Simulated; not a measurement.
Crystal: EuGe3Ir.

```
Ir Eu Ge
1.0
    -2.23615    2.23615    5.06737
     2.23615   -2.23615    5.06737
     2.23615    2.23615   -5.06737
Ir Eu Ge
1 1 3
Direct
  0.34772 0.34772 0.00000
  0.00035 0.00035 0.00000
  0.58438 0.58438 0.00000
  0.74508 0.24508 0.50000
  0.24508 0.74508 0.50000
```

The cell is a database's computed one.

| Item | Value |
| --- | --- |
| Program | unnamed code |
| Task | relaxation of cell and atoms |
| Functional | PBEsol |
| Dispersion | D4 |
| Potentials or basis | built-in PAW |
| Cutoff | 420 eV (not typed: the program's choice for these potentials) |
| k mesh | 8 × 8 × 8 |
| Occupations | fermi-dirac, width 0.05 eV |
| Spin | collinear spin, ferromagnetic start |
| Starting moments | [0.6, 7.0, 0.0, 0.0, 0.0] μB |

At the start: volume 20.27 Å³/atom.

Q: How do energy, volume and symmetry change on relaxing?

A: It ends after 5 steps and the volume is 18.89 Å³/atom (-6.8 %); space group I4mm (No. 107, to 0.05 Å); moment 6.70 μB per cell.

The path:
| step | energy change (eV) | largest force (eV/Å) | volume (Å³) |
| --- | --- | --- | --- |
| 1 | 0.0000 | 0.1375 | 101.36 |
| 2 | -0.1290 | 0.0848 | 91.61 |
| 3 | -0.1581 | 0.0166 | 94.81 |
| 4 | -0.1588 | 0.0049 | 94.43 |
| 5 | -0.1563 | 0.0049 | 94.43 |

Final structure:
```xyz
5
Lattice="-2.1787 2.1787 4.9737 2.1787 -2.1787 4.9737 2.1787 2.1787 -4.9737" Properties=species:S:1:pos:R:3 pbc="T T T"
Ir    0.0000    0.0000    3.4738
Eu    0.0000    0.0000    0.0203
Ge    0.0000    0.0000    5.8341
Ge    0.0000    2.1787    2.4115
Ge    2.1787    0.0000    2.4115
```

Caveat: the plane-wave basis is chosen anew once the cell has moved, so the energies of steps on either side of that aren't comparable; without U or exact exchange the f levels are misplaced, which can close gaps and shift moments and volumes; pairwise dispersion overbinds metals, which lowers pressure and volume; the PAW data sets come from PBE, with cores solved anew for the run's functional, which leaves a small shift of forces and pressure.

The PBEsol+D4 cell relaxation behind this (5 atoms in its input) needed 3.5 min (wall time) on 2 threads of Intel Xeon Platinum 8175M (Skylake/Cascade Lake), with a peak memory of 0.83 GiB. The command was `dft run input.yaml --threads 2 --pin off --max-ram 5632MiB --backend cpu --events-out ev --progress --plain --runs-dir out`. The host was shared, and the program was a development build.
